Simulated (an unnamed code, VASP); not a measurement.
# Two plane-wave programs on CaF2

```
Ca F
1.0
     0.00000    2.75803    2.75803
     2.75803    0.00000    2.75803
     2.75803    2.75803    0.00000
Ca F
1 2
Direct
  0.00000 0.00000 0.00000
  0.75000 0.75000 0.75000
  0.25000 0.25000 0.25000
```

The cell comes from a database or a generator and needn't be the stable form of this composition.

Alike in both runs: task relaxation of cell and atoms; functional r2SCAN; k mesh 8 × 8 × 8; occupations gaussian, width 0.02 eV; no spin polarisation.

```csv
,VASP,unnamed code
version,VASP 6.6.1,unnamed code
potentials or method,"VASP PAW PBE potentials, release 64 (Ca_sv, F)","scalar-relativistic, plane waves, PAW"
plane-wave cutoff (eV),600,500
valence electrons in the cell,24,24
```

|  | VASP | unnamed code | unnamed code less VASP |
| --- | --- | --- | --- |
| gap on the k mesh at the Fermi level, each at its own relaxed structure (eV) | 8.00 | 8.03 | +0.034 |
| relaxed volume (Å³/atom) | 13.47 | 13.41 | -0.059 |
| relaxed cell length with the largest relative difference (Å) | 3.852 | 3.846 | -0.0057 |
| energy change over the relaxation (meV/atom) | -5 | -6 | -1.3 |

Caveats: the PAW data sets were made with another functional, which shifts forces and pressure a little (VASP). r2SCAN opens gaps a little over a GGA but as a rule still falls short of measured ones. A k mesh can miss the band edges.

Cost of the runs:

|  | VASP | unnamed code |
| --- | --- | --- |
| wall time | not given | 5.6 s |
| run on | 1 core | 8 threads |
| processor | Intel Xeon Platinum 8488C (Sapphire Rapids) | Intel Xeon at 2.7 GHz |
| launch command | `mpirun -np 1 vasp_std > vasp.out` | `dft run input.yaml --threads 8 --pin off --max-ram 20480MiB --backend cpu --events-out ev --progress --plain --runs-dir out` |

Each run was timed once on a shared host, so it is rough. The unnamed code's time covers its whole relaxation, of 6 steps. The unnamed code was a development build.
